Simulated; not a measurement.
Crystal: Ti3Al.

```
Ti Al
1.0
     0.00000    3.23178    3.23178
     3.23178    0.00000    3.23178
     3.23178    3.23178    0.00000
Ti Al
3 1
Direct
  0.00000 0.00000 0.00000
  0.25000 0.25000 0.25000
  0.75000 0.75000 0.75000
  0.50000 0.50000 0.50000
```

The cell comes from a database or a generator and needn't be the stable form of this composition.

Base run:

| Property | Result |
| --- | --- |
| Program | unnamed code |
| Functional | PBEsol |
| Potentials or basis | all-electron LAPW, scalar-relativistic |
| Cutoff | 217 eV |
| Density cutoff | 868 eV |
| Basis error allowed | 0.002 eV/atom |
| k mesh | 7 × 7 × 7 |
| Occupations | fermi-dirac, width 0.05 eV |
| Spin | no spin polarisation |

Its results: pressure -4.8 GPa.

After a change of settings the same cell gave: pressure -2.0 GPa. Which change was it?
A. functional from PBEsol to r2SCAN
B. basis error allowed from 0.002 eV/atom to 0.001 eV/atom
C. functional from PBEsol to LDA

A.

Not every run made on this cell is shown here.

Time and hardware: 4 timed runs behind this (inputs of 4 atoms) needed 3.5 to 6.9 s of wall time each, on 2 threads of AMD EPYC 9R45 (Zen 5) or Intel Xeon Platinum 8259CL (Skylake/Cascade Lake). The hosts were shared with other jobs. The program was a development build.
